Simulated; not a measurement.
Computed with DFT PBE, scalar-relativistic, plane waves, PAW. All cells share a 420 eV cutoff and Γ-centred k meshes spaced at most about 0.3 Å⁻¹ (about 0.25 or finer for metals, 2π included). No spin polarisation.

Temperature and zero-point effects are left out.

Problem. Order these relaxed structures of B3Ru2 by energy, lowest first, with the energy over the lowest of them.
1.

```xyz
10
Lattice="2.9189 0.0000 0.0000 -1.4594 2.5278 0.0000 0.0000 0.0000 12.8155" Properties=species:S:1:pos:R:3 pbc="T T T"
B     0.0000    1.6852   12.4242
B     1.4594    0.8426    6.0164
B     0.0000    1.6852    6.7991
B     1.4594    0.8426    0.3914
B     0.0000    1.6852    9.6116
B     1.4594    0.8426    3.2039
Ru    0.0000    1.6852    1.7932
Ru    1.4594    0.8426    8.2009
Ru    0.0000    1.6852    4.6146
Ru    1.4594    0.8426   11.0224
```

2.

```xyz
5
Lattice="0.0000 3.0527 3.1532 2.8786 0.0000 3.1532 2.8786 3.0527 0.0000" Properties=species:S:1:pos:R:3 pbc="T T T"
B     2.8786    1.5263    1.5766
B     0.0000    1.5263    1.5766
B     2.8786    3.0527    3.1532
Ru    1.4393    1.5263    3.1532
Ru    1.4393    1.5263    0.0000
```

3.

```xyz
5
Lattice="2.9493 0.0000 0.0000 -1.4746 2.5541 0.0000 0.0000 0.0000 6.3635" Properties=species:S:1:pos:R:3 pbc="T T T"
B     0.0000    0.0000    0.0000
B     0.0000    1.7028    3.5320
B     1.4746    0.8514    2.8315
Ru    0.0000    1.7028    1.3860
Ru    1.4746    0.8514    4.9775
```

4.

```xyz
5
Lattice="2.6177 -2.7828 0.0000 2.6177 2.7828 0.0000 0.0000 0.0000 3.9443" Properties=species:S:1:pos:R:3 pbc="T T T"
B     2.6177    0.0000    0.0000
B     0.8752    0.0000    0.0000
B     4.3602    0.0000    0.0000
Ru    1.4496    0.0000    1.9722
Ru    3.7859    0.0000    1.9722
```

Solution. 1 (0 meV/atom), 3 (219 meV/atom), 2 (683 meV/atom), 4 (961 meV/atom). Forms: cell 1 P6_3/mmc; cell 3 P-3m1; cell 2 Fmmm; cell 4 Cmmm. Counting B atoms around Ru (those within 1.25 times the shortest such distance or 1.15 times the sum of covalent radii; a plus sign parts nearer from farther groups): cell 1 has Ru 7; cell 3 has Ru 7; cell 2 has Ru 6; cell 4 has Ru 2+2. Cell 1 holds B–B nets (shortest 1.86 Å); cell 3 holds B–B nets (shortest 1.84 Å); cell 4 holds B–B chains (shortest 1.74 Å) (bonds between like non-metal atoms; other contacts aren't counted). Origin: cell 1, reached from a cell as deposited in COD, among other starts; cell 2, cell 3 and cell 4, invented.

Cells relaxed within their symmetry can be saddle points. Some candidate types were left out of the draw beforehand, so a known form may be missing.
